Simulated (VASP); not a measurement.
# CuO (Tenorite) (C2/c) in VASP: a series of runs, part 3 of 3

VASP 6.6.1. The steps go on from the part before.

## Step 5: Core levels, PBE

The input, INCAR:

```
ALGO = Normal ; EDIFF = 1E-6
ENCUT = 520 ; GGA = PE
ICORELEVEL = 1 ; ISIF = 2
ISMEAR = 0 ; LASPH = T
LCHARG = F ; LREAL = F
LWAVE = F ; NELM = 80
PREC = Accurate ; SIGMA = 0.02
```

The input, KPOINTS:

```
k-points
0
Gamma
  10 10 5
```

The input, POSCAR:

```
CuO
1.0
    2.3418500000     -1.7113000000      0.0000000000
    2.3418500000      1.7113000000      0.0000000000
   -0.8500274268      0.0000000000      5.0578693947
Cu O
2 2
Direct
    0.5000000000      0.0000000000      0.5000000000
    0.0000000000      0.5000000000      0.0000000000
    0.4184000000      0.5816000000      0.7500000000
    0.5816000000      0.4184000000      0.2500000000
```

Potentials or basis: VASP PAW PBE potentials, release 64 (Cu, O).

The run is started by

```bash
> cat potpaw_PBE.64/Cu/POTCAR potpaw_PBE.64/O/POTCAR > POTCAR
> mpirun -np 1 vasp_std > vasp.out
```

OUTCAR:

```text
EDIFF = 1E-6
   ENCUT = 520
   GGA = PE
   ISIF = 2
   ISMEAR = 0
   LASPH = T
   LREAL = F
   NELM = 80
   PREC = Accurate

 ion  position               nearest neighbor table
   1  0.500  0.000  0.500-   3 1.95   4 1.95   4 1.96   3 1.96
   2  0.000  0.500  0.000-   4 1.95   3 1.95   4 1.96   3 1.96
   3  0.418  0.582  0.750-   2 1.95   1 1.95   2 1.96   1 1.96
   4  0.582  0.418  0.250-   1 1.95   2 1.95   2 1.96   1 1.96

  LATTYP: Found a base centered monoclinic cell.
 ALAT       =     4.6837000000
 B/A-ratio  =     0.7307470589
 C/A-ratio  =     1.0950317057
 COS(beta)  =    -0.1657361228

  Lattice vectors:

 A1 = (   2.3418500000,  -1.7113000000,   0.0000000000)
 A2 = (   2.3418500000,   1.7113000000,   0.0000000000)
 A3 = (  -0.8500274268,   0.0000000000,   5.0578693947)

Analysis of symmetry for initial positions (statically):
=====================================================================
 Subroutine PRICEL returns:
 Original cell was already a primitive cell.

 Routine SETGRP: Setting up the symmetry group for a
 base centered monoclinic supercell.

 Subroutine GETGRP returns: Found  4 space group operations
 (whereof  2 operations were pure point group operations)
 out of a pool of  4 trial point group operations.

The static configuration has the point symmetry S_2 .
 The point group associated with its full space group is C_2h.

Analysis of symmetry for dynamics (positions and initial velocities):
=====================================================================
 Subroutine PRICEL returns:
 Original cell was already a primitive cell.

 Routine SETGRP: Setting up the symmetry group for a
 base centered monoclinic supercell.

 Subroutine GETGRP returns: Found  4 space group operations
 (whereof  2 operations were pure point group operations)
 out of a pool of  4 trial point group operations.

The dynamic configuration has the point symmetry S_2 .
 The point group associated with its full space group is C_2h.

 Subroutine INISYM returns: Found  4 space group operations
 (whereof  2 operations are pure point group operations),
 and found     1 'primitive' translations

----------------------------------------------------------------------------------------

                                     Primitive cell

  volume of cell :      40.5399

  direct lattice vectors                    reciprocal lattice vectors
     2.341850000 -1.711300000  0.000000000     0.213506416 -0.292175539  0.035881968
     2.341850000  1.711300000  0.000000000     0.213506416  0.292175539  0.035881968
    -0.850027427  0.000000000  5.057869395     0.000000000  0.000000000  0.197711709

  length of vectors
     2.900484289  2.900484289  5.128800000     0.363646877  0.363646877  0.197711709

  position of ions in fractional coordinates (direct lattice)
     0.500000000  0.000000000  0.500000000
     0.000000000  0.500000000  0.000000000
     0.418400000  0.581600000  0.750000000
     0.581600000  0.418400000  0.250000000

  ion indices of the primitive-cell ions
   primitive index   ion index
                 1           1
                 2           2
[... 22 lines left out ...]
     0.000000000  0.000000000  0.000000000

 Subroutine IBZKPT returns following result:
 ===========================================

 Found    141 irreducible k-points:

 Following reciprocal coordinates:
            Coordinates               Weight
  0.000000  0.000000  0.000000      1.000000
  0.100000 -0.000000  0.000000      4.000000
  0.200000 -0.000000  0.000000      4.000000
  0.300000 -0.000000  0.000000      4.000000
  0.400000 -0.000000  0.000000      4.000000
  0.500000 -0.000000  0.000000      2.000000
[... 16 lines left out ...]
  0.300000  0.300000  0.000000      2.000000
  0.400000  0.300000  0.000000      4.000000
 [... further k-points ...]
   k-points           NKPTS =    141   k-points in BZ     NKDIM =    141   number of bands    NBANDS=     21
   number of dos      NEDOS =    301   number of ions     NIONS =      4
   total plane-waves  NPLWV =  23040
   dimension x,y,z NGX =    24 NGY =   24 NGZ =   40
   dimension x,y,z NGXF=    48 NGYF=   48 NGZF=   80
   ions per type =               2   2
   NGX,Y,Z   is equivalent  to a cutoff of  13.76, 13.76, 12.97 a.u.
   NGXF,Y,Z  is equivalent  to a cutoff of  27.51, 27.51, 25.93 a.u.
 SYSTEM =  unknown system
   PREC   = accura    normal or accurate (medium, high low for compatibility)
   ISTART =      0    job   : 0-new  1-cont  2-samecut
   ICHARG =      2    charge: 1-file 2-atom 10-const
   ISPIN  =      1    spin polarized calculation?
   LNONCOLLINEAR =      F non collinear calculations
   LSORBIT =      F    spin-orbit coupling
   LASPH  =      T    aspherical Exc in radial PAW
   ENCUT  =  520.0 eV  38.22 Ry    6.18 a.u.   5.39  5.39  9.54*2*pi/ulx,y,z
   NELM   =     80;   NELMIN=  2; NELMDL= -5     # of ELM steps
   EDIFF  = 0.1E-05   stopping-criterion for ELM
   LREAL  =      F    real-space projection
[... 7 lines left out ...]
   TEBEG  =    0.0;   TEEND  =   0.0 temperature during run
   PSTRESS=    0.0 pullay stress
   NELECT =      34.0000    total number of electrons
   NUPDOWN=      -1.0000    fix difference up-down
   EMIN   =  10.00;   EMAX   =-10.00  energy-range for DOS
   EFERMI =   0.00;   METHOD = LEGACY
   ISMEAR =     0;   SIGMA  =   0.02  broadening in eV -4-tet -1-fermi 0-gaus
   EFERMI_NEDOS =   21; number of points for ismear=-14 and -15
   IALGO  =     38    algorithm
   IMIX   =      4    mixing-type and parameters
     AMIX     =   0.40;   BMIX     =  1.00
     AMIX_MAG =   1.60;   BMIX_MAG =  1.00
  volume/ion in A,a.u.               =      10.13        68.39
  Fermi-wavevector in a.u.,A,eV,Ry     =   1.543856  2.917465 32.429379  2.383492
  Thomas-Fermi vector in A             =   2.649460
   LORBIT       =      0    0 simple, 1 ext, 2 COOP (PROOUT), +10 PAW based schemes
   GGA     = PE    functional components
   LHFCALC =     F    Hartree Fock is set to
   AEXX    =    0.0000 exact exchange contribution
   IVDW    =     0    specifies the selected vdW correction
   LEPSILON=     F    determine dielectric tensor
   LRPA    =     F    only Hartree local field effects (RPA)
 non-spin polarized calculation
 Gauss-broadening in eV      SIGMA  =   0.02
  energy-cutoff  :      520.00
  volume of cell :       40.54
 maximum number of plane-waves:      1129
 NGX is ok and might be reduce to    24

 number of electron      34.0000001 magnetization

 Free energy of the ion-electron system (eV)
  ---------------------------------------------------
  ext. energy  EPLUGINS =         0.00000000
  ---------------------------------------------------
  free energy    TOTEN  =       -19.52139361 eV

  energy without entropy =      -19.52087369  energy(sigma->0) =      -19.52113365

 the core state eigenenergies are
   1-  1s  -8842.8101  2s  -1055.1058  2p   -909.5632  3s   -106.9281  3p    -64.2980

   2-  1s  -8842.8101  2s  -1055.1058  2p   -909.5632  3s   -106.9281  3p    -64.2980

   3-  1s   -500.9366
   4-  1s   -500.9366

 E-fermi :   5.7120     XC(G=0): -11.9152

 val. band max:        5.7042669908   @ k =  -0.4000   0.2000   0.4000
 cond. band min:       5.7222028491   @ k =   0.5000   0.2000   0.4000
 fundamental gap:      0.0179358583
 Fermi energy:         5.7120346939

 k-point     1 :       0.0000    0.0000    0.0000
  band No.  band energies     occupation
      1     -14.2147      2.00000
      2     -12.8884      2.00000
      3      -2.4335      2.00000
      4       0.1583      2.00000
      5       0.5545      2.00000
      6       2.4023      2.00000
[... 263 lines left out ...]
      6       0.4324      2.00000
[... 11 lines left out ...]
     18       6.2213      0.00000
     19      10.8639      0.00000

------------------------ aborting loop because EDIFF is reached ----------------------------------------

  FORCE on cell =-STRESS in cart. coord.  units (eV):
  Direction    XX          YY          ZZ          XY          YZ          ZX
  --------------------------------------------------------------------------------------
  -------------------------------------------------------------------------------------
  Total        1.5772667      1.8025605      1.3998900      0.0000000      0.0000000     -0.3415871
  in kB       62.3351338     71.2389661     55.3250321      0.0000000      0.0000000    -13.4998567
  external PRESSURE =      62.9663773 kB  Pullay stress =       0.0000000 kB

 VOLUME and BASIS-vectors are now :
 -----------------------------------------------------------------------------
  energy-cutoff  :      520.00
  volume of cell :       40.54
      direct lattice vectors                 reciprocal lattice vectors
     2.341850000 -1.711300000  0.000000000     0.213506416 -0.292175539  0.035881968
     2.341850000  1.711300000  0.000000000     0.213506416  0.292175539  0.035881968
    -0.850027427  0.000000000  5.057869395     0.000000000  0.000000000  0.197711709

 POSITION                                       TOTAL-FORCE (eV/Angst)
 -----------------------------------------------------------------------------------
      0.74591     -0.85565      2.52893         0.000000     -0.000000      0.000000
      1.17092      0.85565      0.00000         0.000000     -0.000000      0.000000
      1.70433      0.27928      3.79340         0.000000     -0.217855      0.000000
      2.12934     -0.27928      1.26447        -0.000000      0.217855      0.000000
 -----------------------------------------------------------------------------------
    total drift:                                0.000000      0.000000     -0.000000

  FREE ENERGIE OF THE ION-ELECTRON SYSTEM (eV)
  ---------------------------------------------------
  free  energy   TOTEN  =       -19.5213936123 eV

  energy  without entropy=      -19.5208736942  energy(sigma->0) =      -19.52113365
```

OSZICAR:

```text
N       E                     dE             d eps       ncg     rms          rms(c)
DAV:   1     0.308318557118E+03    0.30832E+03   -0.16968E+04  6074   0.257E+03
DAV:   2     0.183706353156E+02   -0.28995E+03   -0.27550E+03  6037   0.444E+02
DAV:   3    -0.239763047031E+02   -0.42347E+02   -0.40301E+02  8098   0.191E+02
DAV:   4    -0.256112975026E+02   -0.16350E+01   -0.16211E+01  7995   0.389E+01
DAV:   5    -0.256376048294E+02   -0.26307E-01   -0.26289E-01  7813   0.440E+00    0.174E+01
DAV:   6    -0.228573486953E+02    0.27803E+01   -0.52363E+01  8699   0.178E+02    0.131E+01
DAV:   7    -0.193546989202E+02    0.35026E+01   -0.11570E+01  7087   0.134E+02    0.284E+00
DAV:   8    -0.195612945938E+02   -0.20660E+00   -0.26216E+00  6511   0.118E+01    0.172E+00
DAV:   9    -0.195307556953E+02    0.30539E-01   -0.12680E-01 10664   0.938E+00    0.645E-01
DAV:  10    -0.195228054668E+02    0.79502E-02   -0.22354E-02  9159   0.297E+00    0.414E-01
DAV:  11    -0.195213479603E+02    0.14575E-02   -0.14955E-02  9221   0.121E+00    0.538E-02
DAV:  12    -0.195213694054E+02   -0.21445E-04   -0.49974E-04  7836   0.279E-01    0.304E-02
DAV:  13    -0.195213944940E+02   -0.25089E-04   -0.47706E-05  8077   0.645E-02    0.666E-03
DAV:  14    -0.195213936123E+02    0.88170E-06   -0.34899E-06  6237   0.531E-02
   1 F= -.19521394E+02 E0= -.19521134E+02  d E =-.519918E-03
```

stdout:

```text
POSCAR found type information on POSCAR CuO
 POSCAR found :  2 types and       4 ions
 scaLAPACK will be used
 LDA part: xc-table for (Slater+PW92), standard interpolation
 POSCAR, INCAR and KPOINTS ok, starting setup
 FFT: planning ... GRIDC
 FFT: planning ... GRID_SOFT
 FFT: planning ... GRID
 WAVECAR not read
 entering main loop
```

Run time: 40 s. Hardware: 1 thread of Intel Xeon 6975P-C (Granite Rapids), shared host; peak memory 0.23 GiB.

What came out:

| Item | Value |
| --- | --- |
| Free energy | -19.5214 eV |
| Pressure | 6.3 GPa |
| Largest force | 0.218 eV/Å |
| Band gap on the k mesh | none (metal or under the smearing width) |

Forces in eV/Å, atoms in the order of the input:
```
Cu   0.000  0.000  0.000
Cu   0.000  0.000  0.000
O    0.000 -0.218  0.000
O    0.000  0.218  0.000
```

Stress tensor (GPa, compression positive):
```
 6.23  0.00 -1.35
 0.00  7.12  0.00
-1.35  0.00  5.53
```

Levels at points of the mesh, in eV from the Fermi level:
| k point | band 14 | band 15 | band 16 | band 17 | band 18 | band 19 | band 20 | band 21 |
| --- | --- | --- | --- | --- | --- | --- | --- | --- |
| (0.00, 0.00, 0.00) | -2.22 | -2.16 | -1.66 | 0.22 | 0.95 | 1.73 | 6.06 | 8.18 |
| (0.50, 0.00, 0.00) | -1.60 | -1.51 | -1.41 | 0.01 | 0.26 | 4.89 | 6.34 | 6.98 |
| (0.50, 0.50, 0.00) | -2.13 | -1.67 | -1.22 | -0.66 | 1.08 | 3.37 | 7.13 | 8.54 |

Core levels (eV, on the scale of the bands):
```
atom                                                  levels
1 Cu  1s -8842.8, 2s -1055.1, 2p -909.6, 3s -106.9, 3p -64.3
2 Cu  1s -8842.8, 2s -1055.1, 2p -909.6, 3s -106.9, 3p -64.3
 3 O                                               1s -500.9
 4 O                                               1s -500.9
```

Caveat: the run has no spin polarisation; semilocal functionals often make such compounds metallic where correlation or magnetic order opens a gap, which also shifts bond lengths. With open d or f shells a metallic result of PBE can be an artefact of self-interaction; +U or a hybrid may open a gap.

## Step 6: The reference run

An earlier run on the cell as given: functional PBE; potentials or basis VASP PAW PBE potentials, release 64 (Cu, O); cutoff 520 eV; k mesh 10 × 10 × 5; occupations fermi-dirac, width 0.05 eV; no spin polarisation.

* Pressure: 6.4 GPa
* Largest force: 0.219 eV/Å
* Band gap on the k mesh: none (metal or under the smearing width)

## Step 7: Overview

| task | smearing | k mesh for the DOS | occupations for the DOS | gap on the mesh (eV) | pressure (GPa) | largest force (eV/Å) |
| --- | --- | --- | --- | --- | --- | --- |
| optical spectrum | gaussian 0.02 eV | - | - | none | 6.3 | 0.22 |
| density of states | gaussian 0.02 eV | 15 × 15 × 8 | tetrahedron | - | - | - |
| electric field gradients | gaussian 0.02 eV | - | - | none | 6.4 | 0.22 |
| core levels | gaussian 0.02 eV | - | - | none | 6.3 | 0.22 |
| single point | fermi-dirac 0.05 eV | - | - | none | 6.4 | 0.22 |

Alike in all rows: level PBE; potentials or basis VASP PAW PBE potentials, release 64 (Cu, O); no spin polarisation; cell as given; k mesh 10 × 10 × 5; cutoff (eV) 520.

Every run on the cell as given and a fine mesh finds a metal.

Caveats: the run has no spin polarisation; semilocal functionals often make such compounds metallic where correlation or magnetic order opens a gap, which also shifts bond lengths; spectra need much finer meshes, so this one isn't converged (some runs); independent-particle spectra lack excitons (some runs); the intraband (Drude) part of a metal's response may be missing (some runs).

Total energies depend on the potentials used, so only differences within one code and one set of settings carry meaning.
